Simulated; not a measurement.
Crystal: Pb.

```
Pb
1.0
     3.03861   -1.75032    0.00000
     3.03861    1.75032    0.00000
    -2.11546    0.00000    6.09522
Pb
2
Direct
  0.90851 0.90851 0.72629
  0.09149 0.09149 0.27371
```

This isn't the form of Pb at room conditions, which is fcc.

Base run:

| Item | Value |
| --- | --- |
| Program | unnamed code |
| Functional | PBEsol |
| Potentials or basis | all-electron LAPW, scalar-relativistic |
| Cutoff | 174 eV |
| Density cutoff | 698 eV |
| Basis error allowed | 0.001 eV/atom |
| k mesh | 9 × 9 × 5 |
| Occupations | fermi-dirac, width 0.05 eV |
| Spin | no spin polarisation |

Its results: pressure -1.8 GPa; largest force 0.137 eV/Å.

Problem. The run is repeated on the same cell with these changes: functional from PBEsol to r2SCAN. What comes out?

Solution. Pressure -0.4 GPa; largest force 0.153 eV/Å.

Not every run made on this cell is shown here.

Of two timed runs behind this (inputs of 2 atoms), the shorter took 25 s of wall time and the longer 38 s, on one thread of Arm Neoverse V2 or Intel Xeon 6975P-C (Granite Rapids). The hosts were shared with other jobs. The program was a development build.
